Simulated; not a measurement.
The system is ZrOs.

```xyz
2
Lattice="3.2630 0.0000 0.0000 0.0000 3.2630 0.0000 0.0000 0.0000 3.2630" Properties=species:S:1:pos:R:3 pbc="T T T"
Os    0.0000    0.0000    0.0000
Zr    1.6315    1.6315    1.6315
```

* Program: an electronic-structure code
* Task: relaxation of cell and atoms
* Functional: PBE
* Potentials or basis: all-electron LAPW, relativistic spinors
* Basis error allowed: 0.001 eV/atom
* k mesh: 6 × 6 × 6
* Occupations: fermi-dirac, width 0.05 eV
* Spin: spin-orbit coupling, no magnetisation

At the start: volume 17.37 Å³/atom.

**Question.** Where does the relaxation end?

**Answer.** Over 4 steps the energy falls by 4.7 meV/atom and the volume is 17.72 Å³/atom (+2.0 %); space group Pm-3m (No. 221, to 0.05 Å).

The path:
| step | energy change (eV) | largest force (eV/Å) | volume (Å³) |
| --- | --- | --- | --- |
| 1 | 0.0000 | 0.0000 | 34.74 |
| 2 | -0.0094 | 0.0000 | 35.52 |
| 3 | -0.0095 | 0.0000 | 35.45 |
| 4 | -0.0095 | 0.0000 | 35.45 |

Final structure:
```yaml
crystal:
  lattice:
    - [3.28502, 0.00000, 0.00000]
    - [0.00000, 3.28502, 0.00000]
    - [0.00000, 0.00000, 3.28502]
  atoms:
    - { symbol: Os, position: [0.00000, 0.00000, 0.00000] }
    - { symbol: Zr, position: [0.50000, 0.50000, 0.50000] }
```

Caveat: the k mesh is thin for a metal, which can move the energy by tens of meV per atom.

Cost: the PBE cell relaxation with spin-orbit coupling behind this (2 atoms in its input) needed 3.5 min of wall time on one thread of Intel Xeon Platinum 8488C (Sapphire Rapids), with a peak memory of 0.61 GiB. The command was `dft run input.yaml --threads 1 --pin off --max-ram 3072MiB --backend cpu --events-out ev --progress --plain --runs-dir out`. The host was shared, so the time is rough. The program was a development build.
